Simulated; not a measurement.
## How the vibrations of InSb change with volume

Theory: DFT PBEsol, scalar-relativistic, plane waves, PAW. Cutoff 420 eV, 12×12×12 k-points (Γ-centred), Fermi-Dirac smearing of 0.15 eV. No spin polarisation. Phonons by linear response, acoustic sum rule imposed.

Equilibrium structure at this level:
```
In Sb
1.0
     0.00000    3.25993    3.25993
     3.25993    0.00000    3.25993
     3.25993    3.25993    0.00000
In Sb
1 1
Direct
  0.00000 0.00000 0.00000
  0.25000 0.25000 0.25000
```

Without a gap, frequencies depend on the k mesh and the smearing, soft modes most.

Cells at 0.98 and 1.02 times the equilibrium volume were relaxed in shape and atoms as far as symmetry leaves them free; γ = −d ln ν / d ln V, modes matched by rank.

(1) Give the optical frequencies at Γ (cm⁻¹) at the three volumes and the mode Grüneisen parameters.

(2) What pressures hold the two strained cells, and what bulk modulus follows?

Answers

(1)
```tsv
0.98 V	V	1.02 V	γ	degeneracy
177	173	168	1.39	3
```

(2) 0.91 GPa at 0.98 V and -0.79 GPa at 1.02 V, so B = −dP/d ln V ≈ 43 GPa.

The bands only touch here, so at this level the crystal is a zero-gap semiconductor or semimetal, not an ordinary metal; spin–orbit coupling, left out, can open or move such a gap.

Wall time of the runs, where recorded: PBEsol single point (2 runs, 2 atoms), 6.2 to 12 s each; PBEsol cell relaxation (2 atoms), 24 s; PBEsol phonon run (3 runs), 77 to 81 s each. They ran on one thread of AMD EPYC 7R43 (Zen 3) or Arm Neoverse V1. Each time covers all that its run computed. The hosts were shared, and the program was a development build.
